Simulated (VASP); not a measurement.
Write the native input for VASP 6.6.1 that does the following.

| Property | Result |
| --- | --- |
| Task | relaxation of cell and atoms |
| Functional | r2SCAN |
| Potentials or basis | VASP PAW PBE potentials, release 64 (In_d, Au) |
| Cutoff | 600 eV |
| k mesh | 10 × 10 × 10 |
| Occupations | methfessel-paxton, width 0.1 eV |
| Spin | no spin polarisation |
| Further INCAR settings | ALGO = Normal; EDIFF = 1e-07; IBRION = 2; EDIFFG = -0.005; NSW = 90; ISIF = 3 |

The structure of In2Au lies in POSCAR:

```
In2Au                                   
1.0
    0.0000000000      3.2844727640      3.2844727640
    3.2844727640     -0.0000000000      3.2844727640
    3.2844727640      3.2844727640      0.0000000000
  In              Au            
     2     1
Direct
     0.2500000000000000    0.2500000000000000    0.2500000000000000
     0.7500000000000000    0.7500000000000000    0.7500000000000000
     0.0000000000000000    0.0000000000000000    0.0000000000000000
```

One way to write it, as run:

INCAR

```
PREC     = Accurate       # precision mode
ENCUT    = 600            # plane-wave cutoff, eV
EDIFF    = 1E-7           # SCF threshold, eV
ISMEAR   = 1              # smearing method
SIGMA    = 0.1            # smearing width, eV
LREAL    = F              # projectors in reciprocal space
LASPH    = T              # aspherical terms in the spheres
NELM     = 80             # most SCF steps
ALGO     = Normal         # electronic algorithm
ISIF     = 3              # what is computed and relaxed
LWAVE    = F              # write WAVECAR
LCHARG   = F              # write CHGCAR
METAGGA  = R2SCAN         # meta-GGA
LMIXTAU  = T            
IBRION   = 2              # ionic algorithm
NSW      = 90             # ionic steps
EDIFFG   = -0.005         # ionic threshold
```

KPOINTS

```
regular mesh
0
Gamma
  10 10 10
```

Potentials or basis: VASP PAW PBE potentials, release 64 (In_d, Au).

The run is started by

```bash
$ cat potpaw_PBE.64/In_d/POTCAR potpaw_PBE.64/Au/POTCAR > POTCAR
$ mpirun -np 1 vasp_std > vasp.out
```

It gave:

```yaml
Relaxed_volume: 23.65 Å³/atom
Relaxed_cell: a = 4.647 Å, b = 4.647 Å, c = 4.647 Å, α = 60.00°, β = 60.00°, γ = 60.00°
Space_group_after_relaxing_to_0.05_Å: Fm-3m (No. 225)
Energy_gained_by_relaxing: 0.0 meV/atom
Ionic_steps: 2
Pressure_after_relaxing: 0.0 GPa
Band_gap_on_the_k_mesh: none (metal or under the smearing width)
```

Caveat: the PAW data sets were made with another functional, which shifts forces and pressure a little.

Wall time 5.8 min on 1 thread of Intel(R) Xeon(R) 6975P-C (Granite Rapids), with other jobs on the host, peak memory 0.32 GiB.
